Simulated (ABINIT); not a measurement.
# CuO in ABINIT: convergence with pawecutdg

Crystal: CuO.

```
CELL_PARAMETERS angstrom
2.87950 0.00000 0.00000
0.03907 2.87928 0.00000
0.01750 0.01724 5.17634
ATOMIC_POSITIONS crystal
Cu 0.98699 0.50655 0.99987
Cu 0.48639 0.00099 0.50254
O 0.99593 0.99062 0.74703
O 0.00004 0.99172 0.25001
```

The cell comes from a database or a generator and needn't be the stable form of this composition.

The cell isn't the ideal one: atoms moved at random, drawn with an rms of 0.05 Å.

```yaml
Program: ABINIT 10.8.3 (patched build)
Task: single point
Functional: PBEsol
Potentials_or_basis: JTH PAW PBE v2.0
Cutoff: 707 eV
k_mesh: 6 × 6 × 4
Occupations: methfessel-paxton, width 0.1 eV
Spin: no spin polarisation
```

These are the settings of the first run; the series varies pawecutdg, with any setting tied to it.

Hardware: 4 MPI ranks on Arm Neoverse V2 (shared host).

Q: The values tried are 26.8, 31.2, 39, 46.8, 57.2, 70.2, 85.8, loosest first. From which on does the largest force stay within 0.005 eV/Å of the tightest run that finished?

A: From 39 on.

| pawecutdg | energy less the tightest run (meV/atom) | pressure (GPa) | largest force (eV/Å) | SCF cycles | CPU time (s) |
| --- | --- | --- | --- | --- | --- |
| 26.8 | -0.22 | -1.50 | 0.661 | 20 | 220 |
| 31.2 | -0.05 | -1.46 | 0.647 | 20 | 230 |
| 39 | -0.02 | -1.46 | 0.661 | 20 | 210 |
| 46.8 | 0.05 | -1.47 | 0.659 | 20 | 210 |
| 57.2 | 0.03 | -1.48 | 0.658 | 21 | 220 |
| 70.2 | 0.02 | -1.47 | 0.659 | 20 | 210 |
| 85.8 | 0.00 | -1.47 | 0.658 | 21 | 230 |

Against the tightest run, the energy stays within 1 meV/atom from 26.8 on; the pressure stays within 0.1 GPa from 26.8 on. The tightest run that finished is the yardstick and may itself not be fully converged.

Caveat, for the tightest run too: the k mesh is coarse (spacing up to 0.36 Å⁻¹), so the values aren't converged; the PAW data sets were made with another functional, which shifts forces and pressure a little; the run has no spin polarisation.
